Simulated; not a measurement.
Gradients around a point defect in CaF2 with a Ca vacancy

Defect: a Ca vacancy, cell charge -2, 47 atoms; a supercell of CaF2 (space group Pnma) built from a computed structure from the Materials Project (it need not be an observed phase), with the ions relaxed around the defect (PBE).

Space group Cm (No. 8); a = 18.3346, b = 7.1272, c = 11.8582 Å, β = 130.30°.

```csv
site,Wyckoff,site symmetry,x,y,z
Ca1,2a,m,0.3209,0.5000,0.0719
Ca2,2a,m,0.3172,0.5000,0.5654
Ca3,2a,m,0.3180,0.0000,0.0684
Ca4,4b,1,0.4296,0.2475,0.4345
Ca5,4b,1,0.9284,0.2533,0.9234
Ca8,2a,m,0.6870,0.5000,0.6708
Ca9,2a,m,0.6752,0.0000,0.1725
Ca10,2a,m,0.6861,0.0000,0.6848
Ca11,2a,m,0.1834,0.0000,0.1971
Ca12,4b,1,0.5698,0.2509,0.3198
Ca13,4b,1,0.5689,0.7502,0.8184
F16,2a,m,0.4573,0.5000,0.3222
F17,2a,m,0.9685,0.5000,0.8413
F18,2a,m,0.4579,0.0000,0.3204
F19,2a,m,0.4545,0.5000,0.8228
F20,4b,1,0.7839,0.2239,0.6858
F21,4b,1,0.2947,0.2531,0.1763
F24,2a,m,0.5534,0.5000,0.6656
F25,2a,m,0.5377,0.0000,0.1484
F26,2a,m,0.0456,0.5000,0.6599
F27,2a,m,0.5420,0.5000,0.1588
F28,4b,1,0.6998,0.2320,0.3282
F29,4b,1,0.7098,0.7532,0.8484
F32,4b,1,0.5868,0.2486,0.5337
F33,4b,1,0.0881,0.2405,0.0340
F36,2a,m,0.6573,0.5000,0.4559
F37,2a,m,0.1625,0.5000,0.9663
F38,2a,m,0.6577,0.0000,0.4590
F39,2a,m,0.6631,0.5000,0.9698
F40,4b,1,0.4128,0.2468,0.1091
F41,4b,1,0.9173,0.2319,0.6118
F44,2a,m,0.8372,0.5000,0.8908
F45,2a,m,0.3355,0.5000,0.3836
F46,2a,m,0.8436,0.0000,0.9058
F47,2a,m,0.8393,0.5000,0.3829
```

One atom of each set is listed; the run and its k-mesh use a cell of 47 atoms with edges of 9.84, 9.84, 9.84 Å.

The vacancy sits at fractional position (0.8191, 0.5000, 0.5686).

Method: Kohn–Sham DFT, PBE, plane waves and PAW, scalar-relativistic, 420 eV cutoff, Γ-centred 3×3×3 k-points, Fermi–Dirac smearing 0.01 eV, cell charge -2.

Conventions: |V_zz| ≥ |V_yy| ≥ |V_xx|, η = (V_xx − V_yy)/V_zz, C_Q = eQV_zz/h.

Moments used: Q(43Ca) = -40.80 mb. A dash for C_Q marks nuclei without such a moment.

The last gradient column comes from a run on the pure host: its own cell of 12 atoms at the same lattice, PBE, 5×8×4 k-points, ions relaxed with PBE. Small differences can come from the two k-meshes. Its pressure is 4 GPa.

Problem. What gradients do the nuclei at and around the defect feel?

Solution. The run is not spin-polarised.

| site | atoms alike | distance (Å) | to the next image (Å) | V_zz (10²¹ V/m²) | η | C_Q (MHz) | V_zz (η) in the pure host |
| --- | --- | --- | --- | --- | --- | --- | --- |
| F36 | 1 | 2.34 | 7.50 | -1.83 | 0.43 | – | 1.53 (0.18) |
| F41 | 2 | 2.44 | 5.43 | -3.05 | 0.49 | – | 1.53 (0.18) |
| F47 | 1 | 2.46 | 7.54 | -3.12 | 0.52 | – | 1.53 (0.18) |
| F17 | 1 | 2.55 | 7.53 | -4.42 | 0.02 | – | -1.49 (0.10) |
| F20 | 2 | 2.72 | 5.49 | -2.31 | 0.78 | – | -1.49 (0.10) |
| F28 | 2 | 2.91 | 5.66 | -1.90 | 0.52 | – | -1.49 (0.10) |
| Ca8 | 1 | 3.34 | 7.01 | -2.05 | 0.19 | 2.02 | -1.71 (0.64) |
| Ca11 | 1 | 3.38 | 6.96 | -2.84 | 0.84 | 2.80 | -1.71 (0.64) |
| F26 | 1 | 3.55 | 6.78 | -1.78 | 0.15 | – | -1.49 (0.10) |
| Ca2 | 1 | 3.56 | 3.56 | -2.44 | 0.59 | 2.40 | -1.71 (0.64) |
| F44 | 1 | 3.62 | 7.97 | 1.31 | 0.43 | – | 1.53 (0.18) |
| Ca5 | 2 | 3.73 | 6.30 | 2.02 | 0.74 | -2.00 | -1.71 (0.64) |
| F40 | 2 | 5.73 | 5.99 | 1.57 | 0.49 | – | 1.53 (0.18) |
| Ca1 | 1 | 6.90 | 6.90 | -1.61 | 0.51 | 1.59 | -1.71 (0.64) |

The nearest sites are listed, then the nearest (where missing) and the farthest of each element: 14 of 35 sites, with |V_zz| up to 2.57 on the others.

Against the pure host, among the host's own atoms, the gradient tensor moves most on F17 at 2.55 Å, by 2.99 along its most changed direction (V_zz from -1.49 to -4.42); on Ca1, the farthest listed (6.90 Å), it moves by 0.93. On F36, F41, F47, F20, F28 and Ca5 the largest value lies along another axis than in the host, so the two V_zz can't be compared directly.

The defect repeats with the cell of 47 atoms, so it feels its images. Ca2, F40 and Ca1 lie about as near to a second image as to the first, so V_zz and η there (zeros too) aren't those beside a lone defect. A uniform background compensates the cell's charge.

The relaxation (5 steps) took 4.6 min of wall time (18 min of CPU time) and 3.6 GiB at its peak, on 4 threads of Arm Neoverse V1 (aarch64; 8 cores open to the job, memory cap 8.0 GiB, no GPU), a shared host with a load of 0.3 a core.
